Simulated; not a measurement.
# TiPd (Pm-3m): a series of runs

Runs on TiPd. Level: LDA. Tasks: phonons, elastic constants.

Everything below comes from runs of the program. Logs are shortened: lines on timing, memory, paths and dates and some standing lists are left out, and cuts for length are marked.

**1. Starting point**

Symmetry: Pm-3m, No. 221, cubic system. The conventional cell has a = 3.180 Å, b = 3.180 Å, c = 3.180 Å, α = 90.00°, β = 90.00°, γ = 90.00°. Around Pd (site symmetry m-3m) lie 8 Ti at 2.75 Å. Around Ti (site symmetry m-3m) lie 8 Pd at 2.75 Å.

**2. Phonons, LDA**

File input.yaml:

```yaml
crystal:
  lattice:
    - [3.18, 0.0, 0.0]
    - [0.0, 3.18, 0.0]
    - [0.0, 0.0, 3.18]
  atoms:
    - { symbol: Pd, position: [0.0, 0.0, 0.0] }
    - { symbol: Ti, position: [0.5, 0.5, 0.5] }
hamiltonian:
  xc: lda
  pseudopotentials: { kind: paw }
kpoints:
  mp_grid: { grid: [6, 6, 6] }
scf:
  occupations: { method: fermi_dirac, width: 0.05 }
phonons:
  method: dfpt
  qmesh: [2, 2, 2]
  temperatures: { t_max: 1000, t_step: 100 }
  qpath:
    path:
      - [[0.0, 0.0, 0.0], [0.0, 0.5, 0.0], [0.5, 0.5, 0.0], [0.0, 0.0, 0.0], [0.5, 0.5, 0.5], [0.0, 0.5, 0.0]]
      - [[0.5, 0.5, 0.0], [0.5, 0.5, 0.5]]
    npoints: 8
```

Potentials or basis: built-in PAW.

The run is started by

```bash
$ dft run input.yaml --threads 2 --pin off --max-ram 5632MiB --backend cpu --events-out ev --progress --plain --runs-dir out
```

Output:

```text
Warning: RAYON_NUM_THREADS=2 ignored (pool sized by the plan → 2); use --threads N
Engine: dft, x86_64-unknown-linux-gnu
Pseudopotentials: kind: paw
Pseudopotential: Pd, paw, valence charge 18, recommended cutoff 420 eV (normal), Pd.paw
Pseudopotential: Ti, paw, valence charge 12, recommended cutoff 420 eV (normal), Ti.paw
Functional definition: SPW92
  exchange = slater_x
  correlation = pw_c
Crystal: 2 atoms, lattice volume = 32.157 Å³
Basis set: ecut = 420 eV, 619 PW (Γ), exchange–correlation on 48×48×48 points (8 copies of the dense FFT grid, shifted against one another)
Bands: 19, of which v1, the nominal top of the filled ones, is band 15 counted from 1 (14 counted from 0)
Symmetry: 48 space group operations
k-points: 20 of 216
Non-local potential: Pd, projectors of the file, l = 0: 2, l = 1: 2, l = 2: 2, l = 3: 1
Non-local potential: Ti, projectors of the file, l = 0: 3, l = 1: 2, l = 2: 3, l = 3: 1
PAW form: soft (Blöchl's): semilocal exchange-correlation on the pseudo side does not see the compensation charge
PAW frozen core: Pd, regenerated for the run's functional, and the local potential with it (the file was generated under x = pbe(κ = 0.804, μ = 0.2195149727645171), c = pbe(β = 0.06672455060314922))
PAW frozen core: Ti, regenerated for the run's functional, and the local potential with it (the file was generated under x = pbe(κ = 0.804, μ = 0.2195149727645171), c = pbe(β = 0.06672455060314922))
PAW one-centre angular grid: Pd, 590 points (default); XC on 64 Gauss nodes
PAW one-centre angular grid: Ti, 590 points (default); XC on 64 Gauss nodes
Initial density: superposition of atomic densities (neutral atoms: chi_scale 0, normalization atom), corrected by the library's trained network
Initial wavefunctions: pseudopotential atomic-orbital guess
Functional: x = slater, c = lda
SCF iter   1: F=—  HF=-9295.806898 eV  |F-HF|=—  |Δ(HF+E_count)|=         —  Δρ=1.32e-2  dr2=7.28e-2  ethr=1.77e-3  ⟨swp⟩=5.0  Hψ=1533  notcnv=0
preconditioner: auto → none  [metal: Δε(μ)=0.050 eV  Ē_g=4.506 eV  σ=0.050 eV  W_gap=0.23  n_scr=6 (ndim 8)  ℏωp=24.5 eV  f_vac=0.000  D(μ)=4.42/eV (n_scr^D=80)  sad-step TF]
SCF iter   2: F=—  HF=-9295.800775 eV  |F-HF|=—  |Δ(HF+E_count)|=   6.12e-3  Δρ=7.39e-3  dr2=2.82e-2  ethr=2.43e-4  ⟨swp⟩=2.0  Hψ=596  notcnv=0
SCF iter   3: F=—  HF=-9295.797370 eV  |F-HF|=—  |Δ(HF+E_count)|=   3.40e-3  Δρ=1.72e-3  dr2=1.43e-3  ethr=9.42e-5  ⟨swp⟩=1.2  Hψ=391  notcnv=0
SCF iter   4: F=—  HF=-9295.797174 eV  |F-HF|=—  |Δ(HF+E_count)|=   1.96e-4  Δρ=2.56e-4  dr2=8.78e-6  ethr=4.75e-6  ⟨swp⟩=2.0  Hψ=466  notcnv=0
SCF iter   5: F=—  HF=-9295.797172 eV  |F-HF|=—  |Δ(HF+E_count)|=   1.91e-6  Δρ=3.13e-5  dr2=3.43e-7  ethr=2.93e-8  ⟨swp⟩=2.2  Hψ=586  notcnv=0
SCF iter   6: F=—  HF=-9295.797179 eV  |F-HF|=—  |Δ(HF+E_count)|=   6.65e-6  Δρ=4.31e-6  dr2=2.42e-9  ethr=1.14e-9  ⟨swp⟩=2.3  Hψ=543  notcnv=0
SCF iter   7: F=—  HF=-9295.797179 eV  |F-HF|=—  |Δ(HF+E_count)|=  2.62e-10  Δρ=2.69e-7  dr2=1.16e-11  ethr=8.06e-12  ⟨swp⟩=2.4  Hψ=575  notcnv=0
SCF iter   8: F=-9295.797179 eV  HF=-9295.797179 eV  |F-HF|=0.00e0  |Δ(HF+E_count)|=  3.64e-12  Δρ=6.06e-8  dr2=6.72e-13  ethr=1.00e-12  ⟨swp⟩=4.3  Hψ=1392  notcnv=0
SCF 1 converged in 8 iterations: F = -9295.797179 eV  dr2 = 6.72e-13
Initial density: read from a saved state, or passed on in memory by an earlier SCF of this step, an earlier step, the calling program or the single point that the run made first
iter 1 solved again at ethr=3.51e-8 eV; its pass at ethr=3.10e-3 eV (dr2=1.05e-5 eV) is discarded
SCF iter   1: F=—  HF=-9295.797171 eV  |F-HF|=—  |Δ(HF+E_count)|=         —  Δρ=3.76e-7  dr2=6.64e-11  ethr=3.51e-8  ⟨swp⟩=3.0  Hψ=2492  notcnv=0
eigensolver tolerance schedule: the retry pair's looser diagonalisation over-reported the residual by 158765.54 of it (diagonalisation noise at an unbounded share of the residual, at the tolerance the schedule requests for it); recorded, not acted on — ethr = c·dr2/N_el stays at c = 1.0e-1
preconditioner: auto → none  [metal: Δε(μ)=0.029 eV  Ē_g=4.536 eV  σ=0.050 eV  W_gap=0.14  n_scr=6 (ndim 8)  ℏωp=24.5 eV  f_vac=0.000  D(μ)=4.39/eV (n_scr^D=80)]
SCF iter   2: F=—  HF=-9295.797179 eV  |F-HF|=—  |Δ(HF+E_count)|=   7.28e-6  Δρ=2.26e-7  dr2=2.34e-11  ethr=1.00e-12  ⟨swp⟩=3.0  Hψ=812  notcnv=0
iter 3 did not close the SCF: its close was put off for the readings that it lacked (scf_convergence_deferred on its scf_iter line)
SCF iter   3: F=-9295.797179 eV  HF=-9295.797179 eV  |F-HF|=9.09e-12  |Δ(HF+E_count)|=  1.82e-12  Δρ=1.22e-7  dr2=6.81e-12  ethr=1.00e-12  ⟨swp⟩=1.0  Hψ=380  notcnv=0
iter 4 did not close the SCF: its close was put off for the readings that it lacked (scf_convergence_deferred on its scf_iter line)
SCF iter   4: F=-9295.797179 eV  HF=-9295.797179 eV  |F-HF|=0.00e0  |Δ(HF+E_count)|=  3.64e-12  Δρ=7.26e-8  dr2=2.33e-12  ethr=1.00e-12  ⟨swp⟩=1.0  Hψ=380  notcnv=0
iter 5 did not close the SCF: its close was put off for the readings that it lacked (scf_convergence_deferred on its scf_iter line)
SCF iter   5: F=-9295.797179 eV  HF=-9295.797179 eV  |F-HF|=3.64e-12  |Δ(HF+E_count)|=  3.64e-12  Δρ=3.58e-8  dr2=6.14e-13  ethr=1.00e-12  ⟨swp⟩=1.0  Hψ=380  notcnv=0
iter 6 did not close the SCF: its close was put off for the readings that it lacked (scf_convergence_deferred on its scf_iter line)
SCF iter   6: F=-9295.797179 eV  HF=-9295.797179 eV  |F-HF|=3.64e-12  |Δ(HF+E_count)|=  3.64e-12  Δρ=2.02e-8  dr2=1.95e-13  ethr=1.00e-12  ⟨swp⟩=1.0  Hψ=380  notcnv=0
SCF iter   7: F=-9295.797179 eV  HF=-9295.797179 eV  |F-HF|=3.64e-12  |Δ(HF+E_count)|=  3.64e-12  Δρ=6.53e-9  dr2=2.08e-14  ethr=1.00e-12  ⟨swp⟩=1.0  Hψ=840  notcnv=0
SCF 2 converged in 7 iterations: F = -9295.797179 eV  dr2 = 2.08e-14
phonons: the bands overlap, so this run is a metal and interpolates without the dipole-dipole term. If the crystal is really an insulator or semiconductor, its LO-TO splitting is missing
NSCF: frozen V_eff on 20 k-points
NSCF: frozen V_eff on 40 k-points
DFPT response loops at q = (0, 0, 0) (fractional): preconditioner auto → Kerker (q_TF=auto, 2.697 Å⁻¹) (partly filled bands, converged f_vac=0.000); β = 1.00, the filter's whole step (`scf.mixing.beta` (0.50) is not read by the response loops under this deck's `scf.mixing.preconditioner`; to damp them name `kerker` or `kerker_dos`, under which they read `scf.mixing.beta`, and type it under 1.00, their step now; both keys bind the ground state too); Broyden in place of MSR1
NSCF: frozen V_eff on 128 k-points
DFPT response loops at q = (0, 0, -0.5) (fractional): mixed as the last ones told, above
NSCF: frozen V_eff on 128 k-points
DFPT response loops at q = (0, -0.5, -0.5) (fractional): mixed as the last ones told, above
NSCF: frozen V_eff on 80 k-points
DFPT response loops at q = (-0.5, -0.5, -0.5) (fractional): mixed as the last ones told, above
SCF converged after 8 iterations
Free energy (F): -9295.797179 eV
Harris-Foulkes:  -9295.797179 eV  (|F-HF|=0.00e0)
Internal energy: -9295.762200 eV  (E = F + TS)
E sigma→0 (E₀):  -9295.779689 eV
Entropy (-TS):   -0.034979 eV (-17.489 meV/atom)
Fermi energy:    16.655842 eV
--- Per-component energies (eV) ---
  E_band       = -336.315757
  E_kinetic    = 784.406472
  E_local      = -2757.580869  (includes V_loc(G=0)·N_el)
  E_nonlocal   = 232.458643
  E_hartree    = 1119.916688
  E_xc         = -264.676228
  E_vxc        = -333.388946  (∫ρ·V_xc dr)
  E_paw        = -4620.538421  (= ΣΔE_a)
  E_vpaw       = -502.044767  (= ΣTr[D̂ρ^β])
  E_aug_tail   = 0.000316  (compensation charges beyond the density's cutoff)
  E_ewald      = -3790.755485
  E_core_change = 1.006684  (= ΣΔE_core)
  E_smearing   = -0.034979  (= −TS)
  E_closure    = 0.000000  (closes the sum)
  Σ components = -9295.797179   (vs F -9295.797179, Δ=0.00e0)
--- Band table (eV; the first three rows and the last of 20) ---
  k-point 0: bands = ["-68.3576", "-40.2930", "-34.1118", "-34.1118", "-34.1118", "-16.7560", "-16.7560", "-16.7560", "9.3017", "11.5036", "11.5036", "13.5802", "13.5802", "13.5802", "17.0519", "17.0519", "18.7322", "18.7322", "18.7322"]
  k-point 1: bands = ["-68.3570", "-40.2901", "-34.1215", "-34.1108", "-34.1108", "-16.7979", "-16.7540", "-16.7540", "9.7925", "11.6819", "11.7817", "13.5013", "13.5013", "13.6690", "16.7698", "17.1361", "18.1617", "18.1617", "18.5892"]
  k-point 2: bands = ["-68.3558", "-40.2843", "-34.1407", "-34.1087", "-34.1087", "-16.8809", "-16.7500", "-16.7500", "11.0132", "12.1073", "12.4672", "13.3521", "13.3521", "13.8622", "16.1370", "16.9075", "17.3163", "17.3163", "18.2888"]
  k-point 19: bands = ["-68.3506", "-40.2506", "-34.1469", "-34.1469", "-34.1469", "-16.8865", "-16.8865", "-16.8865", "12.2531", "12.2531", "12.2531", "14.7015", "14.7015", "14.9321", "14.9321", "14.9321", "18.9172", "18.9172", "23.1513"]
--- Phonons (Γ-DFPT): 2 representative perturbations + reference (Σ response iterations 7) ---
  ASR residual: 6.060e-4 → 0.000e0 eV/Å²; symmetrization residual: 7.916e-6 eV/Å²
  ASR residual per site (eV/Å²): 2.27e-4 6.06e-4
  Γ frequencies (cm⁻¹): 0.00 0.00 0.00 144.16 144.16 144.16
--- Phonons (arbitrary-q DFPT): 4 irreducible q on the 2×2×2 mesh ---
  q = [0.0000, 0.0000, 0.0000] (star 1, of the zone-centre solve; hermiticity 6.27e-6, symmetrization 3.93e-12): -0.00 -0.00 0.00 144.16 144.16 144.16
  q = [0.0000, 0.0000, -0.5000] (star 3, 4 solved perturbations in 208 linear systems a pass and spin channel, the states on 64 of 216 k-point pairs; hermiticity 8.16e-14, symmetrization 3.13e-12): 33.93 59.23 59.23 143.29 143.29 198.34
  q = [0.0000, -0.5000, -0.5000] (star 3, 4 solved perturbations in 208 linear systems a pass and spin channel, the states on 64 of 216 k-point pairs; hermiticity 5.82e-7, symmetrization 1.31e-12): -97.29 -97.29 26.24 118.47 196.02 196.02
  q = [-0.5000, -0.5000, -0.5000] (star 1, 2 solved perturbations on 40 of 216 k-point pairs; hermiticity 1.66e-13, symmetrization 4.77e-13): -21.00 -21.00 -21.00 160.41 160.41 160.41
  sum rule: each row above includes the acoustic sum rule's correction from the zone centre's row sums; it moved no ω² by more than (1.86 cm⁻¹)²
  mesh force constants: q→R imaginary residual 3.09e-17; ASR residual 6.060e-4 → 0.000e0 eV/Å²; symmetrization residual 5.329e-15 eV/Å²
  interpolated dispersion: 50 rows × 6 modes
  density of states and harmonic sums: on the 20×20×20 q-mesh, interpolated from the force constants of a 2×2×2 supercell (no non-analytic term)
  largest difference from the sums on the solved wave vectors: F 5.29e-2 eV, S 7.69e-5 and C_V 2.40e-5 eV/K
  zero-point energy: 0.033459 eV/cell   skipped modes (ω ≤ 0): 500, of them read as no rigid motion or as one in doubt: 497 (1.779e0 modes/cell left out, lowest -97.29 cm⁻¹)   left out of the sums: 2.96e-1 of the cell's modes: C_V's classical limit lies that fraction below 3 k_B per atom; for a crystal, a wire or a layer, F and S can be off by more, and a phonons.interpolated_qmesh denser along its periods is the remedy for the sampling
```

Run time: 7.1 s. Hardware: 2 threads of AMD EPYC 9R45 (Zen 5), shared host; peak memory 0.54 GiB.

Results:

```
Free energy              : -9295.7972 eV
Band gap on the k mesh   : none (metal or under the smearing width)
Highest phonon frequency : 198 cm⁻¹
Most unstable mode       : 97i cm⁻¹
```

Phonon frequencies in cm⁻¹ (negative: imaginary):
```tsv
q point	frequencies
(0.000, 0.000, 0.000)	0 0 0 144 144 144
(0.000, 0.000, -0.500)	34 59 59 143 143 198
(0.000, -0.500, -0.500)	-97 -97 26 118 196 196
(-0.500, -0.500, -0.500)	-21 -21 -21 160 160 160
```

Caveat: some modes are imaginary; the q mesh is small, so phonon branches between its points and thermal values are rough; the PAW data sets come from PBE, with cores solved anew for the run's functional, which leaves a small shift of forces and pressure.

**3. Elastic constants, LDA**

File input.yaml:

```yaml
crystal:
  lattice:
    - [3.18, 0.0, 0.0]
    - [0.0, 3.18, 0.0]
    - [0.0, 0.0, 3.18]
  atoms:
    - { symbol: Pd, position: [0.0, 0.0, 0.0] }
    - { symbol: Ti, position: [0.5, 0.5, 0.5] }
hamiltonian:
  xc: lda
  pseudopotentials: { kind: paw }
kpoints:
  mp_grid: { grid: [6, 6, 6] }
scf:
  occupations: { method: fermi_dirac, width: 0.05 }
output:
  forces: true
  stress: true
elastic:
  mode: clamped_ion
  stencil: two_point
```

Potentials or basis: built-in PAW.

The run is started by

```bash
$ dft run input.yaml --threads 2 --pin off --max-ram 5632MiB --backend cpu --events-out ev --progress --plain --runs-dir out
```

It took 1.3 s on 2 threads of AMD EPYC 9R45 (Zen 5), shared host; peak memory 0.4 GiB.

The run converged. Its results:

| Property | Result |
| --- | --- |
| Free energy | -9295.7972 eV |
| Pressure | -11.9 GPa |
| Band gap on the k mesh | none (metal or under the smearing width) |
| Clamped-ion elastic constants C11, C12, C44 | 88, 147, 43 GPa |
| Voigt bulk modulus | 128 GPa |

Levels at points of the mesh, in eV from the Fermi level:
```csv
k point,band 11,band 12,band 13,band 14,band 15,band 16,band 17,band 18,band 19
"(0.00, 0.00, 0.00)",-5.15,-3.08,-3.08,-3.08,0.40,0.40,2.08,2.08,2.08
"(0.00, 0.00, -0.50)",-3.50,-3.37,-3.37,-2.69,-0.89,-0.64,0.32,0.32,1.47
"(0.00, -0.50, -0.50)",-4.00,-4.00,-2.00,-0.80,0.45,0.45,0.82,2.11,2.11
"(-0.50, -0.50, -0.50)",-4.40,-1.95,-1.95,-1.72,-1.72,-1.72,2.26,2.26,6.50
```

Elastic tensor in Voigt notation (GPa, ions clamped, in the Cartesian axes of the cell as first typed):
```
 88 147 147   0   0   0
147  88 147   0   0   0
147 147  88   0   0   0
  0   0   0  43   0   0
  0   0   0   0  43   0
  0   0   0   0   0  43
```

Caveat: the cell is more than 3 GPa from zero pressure, which shifts response properties; the elastic tensor has a negative eigenvalue, so either the cell is unstable as it stands or the mesh is too thin; the PAW data sets come from PBE, with cores solved anew for the run's functional, which leaves a small shift of forces and pressure.
